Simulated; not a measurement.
All-electron card of CdTe

```
Cd Te
1.0
     0.00000    3.06656    3.06656
     3.06656    0.00000    3.06656
     3.06656    3.06656    0.00000
Cd Te
1 1
Direct
  0.00000 0.00000 0.00000
  0.50000 0.50000 0.50000
```

Atoms are numbered in the order listed.

The cell is the one relaxed in the Materials Project (mp-2388), not relaxed further here; entries there can be hypothetical.

Spin–orbit coupling is left out, though it moves levels of the heavy atoms by tenths of an eV or more.

Methods: DFT, r2SCAN, all-electron LAPW, scalar-relativistic; DFT, r2SCAN, PAW with the program's default frozen-core files, scalar-relativistic.

For LAPW: a Γ-centred 10×10×10 k mesh, Fermi–Dirac smearing of 0.03 eV, basis error target 1 meV/atom, no spin polarisation. PAW takes a cutoff of 500 eV at this cell (files made with PBE, cores remade for this functional). The runs share mesh, smearing and spin set-up. Values come from LAPW unless marked.

```json
{
  "Density of states at the Fermi level (0.2 eV bin)": "0.33 states/eV per cell",
  "Volume per atom": "194.6 bohr³"
}
```

Q: Predict this quantity. Löwdin charges (with 0.18 e of the cell spilling out of the atomic basis, so their sizes and signs hang on that basis).

A: Cd1 1.15, Te2 -0.97 e.

Q: Predict this quantity. Pressure at this cell.

A: -1.25 GPa.

Q: Predict this quantity. Band gap.

A: none: bands cross the Fermi level, a metal.

Q: Bader charges (from the PAW run): what does the calculation give?

A: Cd1 +0.69, Te2 -0.69 e.

Of two timed runs behind this (inputs of 2 atoms), the shorter took 23 s of wall time and the longer 27 s, on one thread (processor not recorded). The program was a development build.
